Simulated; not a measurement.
# Could MnIr exist in this structure?

Plane-wave DFT with scalar-relativistic PAW potentials. The crystal relaxes under PBE to P4/mmm with a = 2.782 Å, c = 3.525 Å, 13.64 Å³/atom. Collinear spin; the largest site moment is 2.85 μB.

```cif
data_structure
_symmetry_space_group_name_H-M 'P4/mmm'
_symmetry_Int_Tables_number 123
_cell_length_a 2.7817
_cell_length_b 2.7817
_cell_length_c 3.5252
_cell_angle_alpha 90.000
_cell_angle_beta 90.000
_cell_angle_gamma 90.000
_cell_volume 27.28
loop_
_atom_site_label
_atom_site_type_symbol
_atom_site_symmetry_multiplicity
_atom_site_Wyckoff_symbol
_atom_site_fract_x
_atom_site_fract_y
_atom_site_fract_z
_atom_site_occupancy
Mn1 Mn 1 d 0.50000 0.50000 0.50000 1
Ir1 Ir 1 a 0.00000 0.00000 0.00000 1
```

Q: Test it against the elements, against displacements at the zone centre and against strain.

A:
- Energy over the elements: -0.110 eV/atom (PBE, standard states in the same functional, gases uncorrected)
- Optical modes at Γ: all 3 real, 182 to 219 cm⁻¹ (PBE, no gap at this level, so no LO-TO term)
- Least eigenvalue of the elastic tensor: 86 GPa (PBE, smearing 0.20 eV on a cell relaxed with it; where the run has no gap this value hangs on mesh and smearing)

It passes all three tests. So it is a local minimum against everything tried and bound against the elements. Modes at other wave vectors, other structures and decomposition into other compounds weren't tested here.

Spin-orbit coupling is left out, which matters for the bands of heavy elements. Only parallel moments were tried here.

Timing: 5 timed runs behind this took 8.1 s to 7.9 min of wall time each (median 3.1 min), on 1 to 10 threads of various AMD EPYC and Intel Xeon processors (where recorded). For example: PBE phonon run, 3.1 min on one thread; PBE elastic-constant run (2 atoms), 6.1 min on one thread; PBE cell relaxation (2 atoms), 7.9 min on one thread. This isn't a like-for-like benchmark. Some hosts were shared, and the program was a development build.
